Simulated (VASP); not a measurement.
# HCl (I4mm) in VASP: further runs

The runs below take HCl through single point, with PBE+D3(BJ).

All numbers are computed with VASP 6.6.1; they aren't measurements. Logs are shortened: lines on timing, memory, paths and dates and some standing lists are left out, and cuts for length are marked.

**1. The cell of the first run**

Symmetry: I4mm, No. 107, tetragonal system. Conventional cell: a = 3.871 Å, b = 3.871 Å, c = 5.475 Å, α = 90.00°, β = 90.00°, γ = 90.00°. Around H (site symmetry 4mm) lie 6 Cl at 2.71 to 2.76 Å. Cl (site symmetry 4mm) is surrounded by 6 H at 2.71 to 2.76 Å.

**2. Single point, PBE+D3(BJ) (all H atoms moved +0.025 Å, as atom 1 along Cartesian [0 0 1])**

INCAR

```
PREC     = Accurate       # precision mode
ENCUT    = 520            # plane-wave cutoff, eV
EDIFF    = 1E-6           # SCF threshold, eV
ISMEAR   = 0              # smearing method
SIGMA    = 0.15           # smearing width, eV
LREAL    = False          # projectors in reciprocal space
LASPH    = True           # aspherical terms in the spheres
NELM     = 100            # most SCF steps
ALGO     = Fast           # electronic algorithm
ISIF     = 2              # what is computed and relaxed
LWAVE    = False          # write WAVECAR
LCHARG   = False          # write CHGCAR
GGA      = PE             # functional
IVDW     = 12             # dispersion correction
NBANDS   = 11             # bands
```

KPOINTS

```
Automatic mesh
0
Gamma
  16 16 16
```

POSCAR

```
HCl
1.0
    0.0000000000      2.7375000000      2.7375000000
    2.7375000000      0.0000000000      2.7375000000
    2.7375000000      2.7375000000      0.0000000000
H Cl
1 1
Direct
    0.0045662100      0.0045662100     -0.0045662100
    0.5000000000      0.5000000000      0.5000000000
```

Potentials or basis: VASP PAW PBE potentials, release 64 (H, Cl).

Launch:

```console
> cat potpaw_PBE.64/H/POTCAR potpaw_PBE.64/Cl/POTCAR > POTCAR
> mpirun -np 1 vasp_std > vasp.out
```

OUTCAR:

```text
PREC = Accurate
   ENCUT = 520
   EDIFF = 1E-6
   ISMEAR = 0
   LREAL = False
   LASPH = True
   NELM = 100
   ISIF = 2
   GGA = PE
   IVDW = 12
 IVDW          = 12

 ion  position               nearest neighbor table
   1  0.005  0.005  0.995-
   2  0.500  0.500  0.500-

  LATTYP: Found a face centered cubic cell.
 ALAT       =     5.4750000000

  Lattice vectors:

 A1 = (   0.0000000000,   2.7375000000,   2.7375000000)
 A2 = (   2.7375000000,   0.0000000000,   2.7375000000)
 A3 = (   2.7375000000,   2.7375000000,   0.0000000000)

Analysis of symmetry for initial positions (statically):
=====================================================================
 Subroutine PRICEL returns:
 Original cell was already a primitive cell.

 Routine SETGRP: Setting up the symmetry group for a
 face centered cubic supercell.

 Subroutine GETGRP returns: Found  8 space group operations
 (whereof  8 operations were pure point group operations)
 out of a pool of 48 trial point group operations.

The static configuration has the point symmetry C_4v.

Analysis of symmetry for dynamics (positions and initial velocities):
=====================================================================
 Subroutine PRICEL returns:
 Original cell was already a primitive cell.

 Routine SETGRP: Setting up the symmetry group for a
 face centered cubic supercell.

 Subroutine GETGRP returns: Found  8 space group operations
 (whereof  8 operations were pure point group operations)
 out of a pool of 48 trial point group operations.

The dynamic configuration has the point symmetry C_4v.

 Subroutine INISYM returns: Found  8 space group operations
 (whereof  8 operations are pure point group operations),
 and found     1 'primitive' translations

----------------------------------------------------------------------------------------

                                     Primitive cell

  volume of cell :      41.0291

  direct lattice vectors                    reciprocal lattice vectors
     0.000000000  2.737500000  2.737500000    -0.182648402  0.182648402  0.182648402
     2.737500000  0.000000000  2.737500000     0.182648402 -0.182648402  0.182648402
     2.737500000  2.737500000  0.000000000     0.182648402  0.182648402 -0.182648402

  length of vectors
     3.871409627  3.871409627  3.871409627     0.316356312  0.316356312  0.316356312

  position of ions in fractional coordinates (direct lattice)
     0.004566210  0.004566210  0.995433790
     0.500000000  0.500000000  0.500000000

  ion indices of the primitive-cell ions
   primitive index   ion index
                 1           1
                 2           2

----------------------------------------------------------------------------------------

 KPOINTS: Automatic mesh

Automatic generation of k-mesh.
 Grid dimensions read from file:
 generate k-points for:   16   16   16

 Generating k-lattice:

  Cartesian coordinates                     Fractional coordinates (reciprocal lattice)
    -0.011415525  0.011415525  0.011415525     0.062500000  0.000000000  0.000000000
     0.011415525 -0.011415525  0.011415525     0.000000000  0.062500000  0.000000000
     0.011415525  0.011415525 -0.011415525     0.000000000  0.000000000  0.062500000

  Length of vectors
     0.019772269  0.019772269  0.019772269

  Shift w.r.t. Gamma in fractional coordinates (k-lattice)
     0.000000000  0.000000000  0.000000000

 Subroutine IBZKPT returns following result:
 ===========================================

 Found    349 irreducible k-points:

 Following reciprocal coordinates:
            Coordinates               Weight
  0.000000  0.000000  0.000000      1.000000
  0.062500  0.000000  0.000000      8.000000
  0.125000  0.000000  0.000000      8.000000
  0.187500  0.000000  0.000000      8.000000
  0.250000  0.000000  0.000000      8.000000
  0.312500  0.000000  0.000000      8.000000
[... 16 lines left out ...]
  0.000000  0.437500  0.062500     16.000000
  0.500000  0.062500  0.000000      8.000000
 [... further k-points ...]
   k-points           NKPTS =    349   k-points in BZ     NKDIM =    349   number of bands    NBANDS=     11
   number of dos      NEDOS =    301   number of ions     NIONS =      2
   total plane-waves  NPLWV =  27000
   dimension x,y,z NGX =    30 NGY =   30 NGZ =   30
   dimension x,y,z NGXF=    60 NGYF=   60 NGZF=   60
   ions per type =               1   1
   NGX,Y,Z   is equivalent  to a cutoff of  12.88, 12.88, 12.88 a.u.
   NGXF,Y,Z  is equivalent  to a cutoff of  25.77, 25.77, 25.77 a.u.
 SYSTEM =  unknown system
   PREC   = accura    normal or accurate (medium, high low for compatibility)
   ISTART =      0    job   : 0-new  1-cont  2-samecut
   ICHARG =      2    charge: 1-file 2-atom 10-const
   ISPIN  =      1    spin polarized calculation?
   LNONCOLLINEAR =      F non collinear calculations
   LSORBIT =      F    spin-orbit coupling
   LASPH  =      T    aspherical Exc in radial PAW
   ENCUT  =  520.0 eV  38.22 Ry    6.18 a.u.   7.20  7.20  7.20*2*pi/ulx,y,z
   NELM   =    100;   NELMIN=  2; NELMDL= -5     # of ELM steps
   EDIFF  = 0.1E-05   stopping-criterion for ELM
   LREAL  =      F    real-space projection
   EDIFFG = 0.1E-04   stopping-criterion for IOM
   NSW    =      0    number of steps for IOM
   IBRION =     -1    ionic relax: 0-MD 1-quasi-New 2-CG
   NFREE  =      0    steps in history (QN), initial steepest desc. (CG)
   ISIF   =      2    stress and relaxation
   ISYM   =      2    0-nonsym 1-usesym 2-fastsym
   POTIM  = 0.5000    time-step for ionic-motion
   TEBEG  =    0.0;   TEEND  =   0.0 temperature during run
   PSTRESS=    0.0 pullay stress
   NELECT =       8.0000    total number of electrons
   NUPDOWN=      -1.0000    fix difference up-down
   EMIN   =  10.00;   EMAX   =-10.00  energy-range for DOS
   EFERMI =   0.00;   METHOD = LEGACY
   ISMEAR =     0;   SIGMA  =   0.15  broadening in eV -4-tet -1-fermi 0-gaus
   EFERMI_NEDOS =   21; number of points for ismear=-14 and -15
   IALGO  =     68    algorithm
   IMIX   =      4    mixing-type and parameters
     AMIX     =   0.40;   BMIX     =  1.00
     AMIX_MAG =   1.60;   BMIX_MAG =  1.00
  volume/ion in A,a.u.               =      20.51       138.44
  Fermi-wavevector in a.u.,A,eV,Ry     =   0.949308  1.793933 12.261388  0.901187
  Thomas-Fermi vector in A             =   2.077579
   LORBIT       =      0    0 simple, 1 ext, 2 COOP (PROOUT), +10 PAW based schemes
   GGA     = PE    functional components
   LHFCALC =     F    Hartree Fock is set to
   AEXX    =    0.0000 exact exchange contribution
   IVDW    =    12    specifies the selected vdW correction
   LEPSILON=     F    determine dielectric tensor
   LRPA    =     F    only Hartree local field effects (RPA)
 non-spin polarized calculation
 RMM-DIIS sequential band-by-band and
 Gauss-broadening in eV      SIGMA  =   0.15
  energy-cutoff  :      520.00
  volume of cell :       41.03
 maximum number of plane-waves:      1124
 NGX is ok and might be reduce to    30
   NGX = 15   NGY = 15   NGZ = 15

 number of electron       8.0000001 magnetization

 Free energy of the ion-electron system (eV)
  ---------------------------------------------------
  ext. energy  EPLUGINS =         0.00000000
  ---------------------------------------------------
  free energy    TOTEN  =        -2.87174687 eV

  energy without entropy =       -2.86832470  energy(sigma->0) =       -2.87003578

 E-fermi :  -2.1693     XC(G=0):  -7.5969

 val. band max:       -2.2323269261   @ k =   0.0000   0.4375   0.4375
 cond. band min:      -2.1692523929   @ k =   0.5000   0.4375   0.0000
 fundamental gap:      0.0630745331
 Fermi energy:        -2.1692810206

 k-point     1 :       0.0000    0.0000    0.0000
  band No.  band energies     occupation
      1     -15.3425      2.00000
      2      -2.4357      1.98798
      3      -2.3063      1.80369
      4      -2.3063      1.80369
      5      -2.2996      1.78089
      6       9.2862      0.00000
      7      10.4611      0.00000
      8      10.4611      0.00000
      9      10.4625      0.00000
     10      12.7566      0.00000
     11      12.7594      0.00000

 k-point     2 :       0.0625    0.0000    0.0000
  band No.  band energies     occupation
      1     -15.3295      2.00000
      2      -2.8813      2.00000
      3      -2.3142      1.82828
      4      -2.3134      1.82584
      5      -1.8721      0.00508
      6       9.1720      0.00000
      7      10.2838      0.00000
      8      10.4986      0.00000
      9      10.4998      0.00000
     10      12.4132      0.00000
     11      12.4143      0.00000

 k-point     3 :       0.1250    0.0000    0.0000
  band No.  band energies     occupation
      1     -15.2921      2.00000
      2      -3.3868      2.00000
      3      -2.3341      1.87969
      4      -2.3333      1.87788
      5      -1.4201      0.00000
      6       8.7299      0.00000
      7      10.1192      0.00000
      8      10.5363      0.00000
      9      10.5380      0.00000
     10      11.9581      0.00000
     11      11.9586      0.00000
[... 267 lines left out ...]
 k-point    23 :       0.0000    0.4375    0.0625
  band No.  band energies     occupation
      1     -14.9957      2.00000
      2      -5.0694      2.00000
      3      -2.5091      1.99864
      4      -2.5035      1.99837
      5      -0.1567      0.00000
      6       6.1881      0.00000
      7       9.1265      0.00000
      8       9.3011      0.00000
      9      11.8370      0.00000
     10      13.9606      0.00000
     11      14.5467      0.00000

 k-point    24 :       0.5000    0.0625    0.0000
  band No.  band energies     occupation
      1     -14.9715      2.00000
      2      -5.1676      2.00000
      3      -2.5361      1.99946
      4      -2.4993      1.99814
      5      -0.0904      0.00000
      6       6.0314      0.00000
      7       9.0750      0.00000
      8       9.1695      0.00000
      9      12.1978      0.00000
     10      14.6677      0.00000
     11      14.7942      0.00000

 [... further k-points ...]

------------------------ aborting loop because EDIFF is reached ----------------------------------------

 Edisp (eV)   -0.20431

 E8    (eV) :    -0.0610

  FORCE on cell =-STRESS in cart. coord.  units (eV):
  Direction    XX          YY          ZZ          XY          YZ          ZX
  --------------------------------------------------------------------------------------
  -------------------------------------------------------------------------------------
  Total      -2.51095    -2.51095    -2.52044     0.00000     0.00000     0.00000
  in kB     -98.05208   -98.05208   -98.42242     0.00000     0.00000     0.00000
  external pressure =      -98.18 kB  Pullay stress =        0.00 kB

 VOLUME and BASIS-vectors are now :
 -----------------------------------------------------------------------------
  energy-cutoff  :      520.00
  volume of cell :       41.03
      direct lattice vectors                 reciprocal lattice vectors
     0.000000000  2.737500000  2.737500000    -0.182648402  0.182648402  0.182648402
     2.737500000  0.000000000  2.737500000     0.182648402 -0.182648402  0.182648402
     2.737500000  2.737500000  0.000000000     0.182648402  0.182648402 -0.182648402

 POSITION                                       TOTAL-FORCE (eV/Angst)
 -----------------------------------------------------------------------------------
      2.73750      2.73750      0.02500         0.000000      0.000000      0.093617
      2.73750      2.73750      2.73750         0.000000      0.000000     -0.093617
 -----------------------------------------------------------------------------------
    total drift:                                0.000000      0.000000     -0.000006

  FREE ENERGIE OF THE ION-ELECTRON SYSTEM (eV)
  ---------------------------------------------------
  free  energy   TOTEN  =        -3.0760546762 eV

  energy  without entropy=       -3.0726325086  energy(sigma->0) =       -3.07434359
```

Run time: 71 s. Hardware: 1 thread of Intel Xeon 6975P-C (Granite Rapids), shared host; peak memory 0.28 GiB.

What came out:

```
Free energy                : -3.0761 eV
Pressure                   : -9.8 GPa
Largest force              : 0.094 eV/Å
Band gap on the k mesh     : none (metal or under the smearing width)
Dispersion energy per atom : -0.102 eV
```

Forces in eV/Å, atoms in the order of the input:
```
H    0.000  0.000  0.094
Cl   0.000  0.000 -0.094
```

Caveat: pairwise dispersion overbinds metals, which lowers pressure and volume.

[end of part 1 of 2]
